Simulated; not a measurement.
Computed properties of Li₃BrO

```
Li Br O
1.0
     4.05600    0.00000    0.00000
     0.00000    4.05600    0.00000
     0.00000    0.00000    4.05600
Li Br O
3 1 1
Direct
  0.50000 0.00000 0.00000
  0.00000 0.50000 0.00000
  0.00000 0.00000 0.50000
  0.50000 0.50000 0.50000
  0.00000 0.00000 0.00000
```

Atom numbers follow the list: Li1, Li2, Li3, Br4, O5.

The cell is COD entry 7223666, as deposited and not checked against the literature; nothing was relaxed.

Methods: DFT, PBE, all-electron LAPW, scalar-relativistic; DFT, PBE, PAW with the program's default frozen-core files, scalar-relativistic; DFT, PBE, all-electron PAW with datasets made for the crystal, scalar-relativistic.

For LAPW: a Γ-centred 5×5×5 k mesh, Fermi–Dirac smearing of 0.01 eV, basis error target 1 meV/atom, no spin polarisation. PAW takes a cutoff of 420 eV at this cell. The crystal-made all-electron datasets (AE datasets) take a cutoff of 380 eV at this cell. The runs share mesh, smearing and spin set-up. Values come from LAPW unless marked.

```yaml
Pressure_at_this_cell: -2.28 GPa
Band_gap: 4.08 eV, indirect from M (0.5, 0.5, 0) to Γ
Smallest_direct_gap_on_the_path: 4.35 eV
Löwdin_charges_with_0.23_e_of_the_cell_spilling_out_of_the_atomic_basis_so_their_sizes_and_signs_hang_on_that_basis: Li1 0.67, Br4 -0.49, O5 -1.29 e
Bader_charges_from_the_PAW_run: Li1 +0.88, Br4 -0.95, O5 -1.70 e
Field_gradients_Vzz_crystal-made_datasets: Li1 -0.49 (η = 0.00), Br4 0 (under 0.004), O5 0 (under 0.004) in 10²¹ V/m²
Volume_per_atom: 13.35 Å³
```

Time and hardware: 3 timed runs behind this (inputs of 5 atoms) needed 14 to 23 s of wall time each, on 2 threads (processor not recorded). The program was a development build.
